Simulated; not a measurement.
The system is MnPt3.

```xyz
4
Lattice="3.9000 0.0000 0.0000 0.0000 3.9000 0.0000 0.0000 0.0000 3.9000" Properties=species:S:1:pos:R:3 pbc="T T T"
Pt    1.9500    1.9500    0.0000
Pt    1.9500    0.0000    1.9500
Pt    0.0000    1.9500    1.9500
Mn    0.0000    0.0000    0.0000
```

Base run:

```yaml
Program: an electronic-structure code
Functional: r2SCAN
Potentials_or_basis: built-in PAW
Cutoff: 500 eV
Density_cutoff: 2000 eV
k_mesh: 7 × 7 × 7
Occupations: fermi-dirac, width 0.05 eV
Spin: non-collinear spin, ferromagnetic start, spin-orbit coupling
Starting_moments: "[[0.0, 0.0, 0.0], [0.0, 0.0, 0.0], [0.0, 0.0, 0.0], [2.828, 2.828, 0.0]] μB"
```

Its results: band gap on the k mesh none (metal or under the smearing width); pressure 0.8 GPa; net moment 4.42 μB per cell.

The run is repeated on the same cell with these changes: functional from r2SCAN to PBEsol; cutoff from 500 eV to 420 eV; density cutoff from 2000 eV to 1680 eV. What comes out?

Band gap on the k mesh none (metal or under the smearing width); pressure -5.3 GPa; net moment 4.16 μB per cell.

Caveats: the PAW data sets come from PBE, with cores solved anew for the run's functional, which leaves a small shift of forces and pressure; the magnetic or orbital state may not be the lowest (some runs).

Not every run made on this cell is shown here.

Wall-clock times with 4 atoms in the input: PBEsol band structure with spin-orbit coupling, 78 s on 2 threads of AMD EPYC 7R13 (Zen 3); r2SCAN band structure with spin-orbit coupling, 3.8 min on 2 threads of Arm Neoverse V2. Each time covers all that its run computed. The hosts were shared with other jobs. The program was a development build.
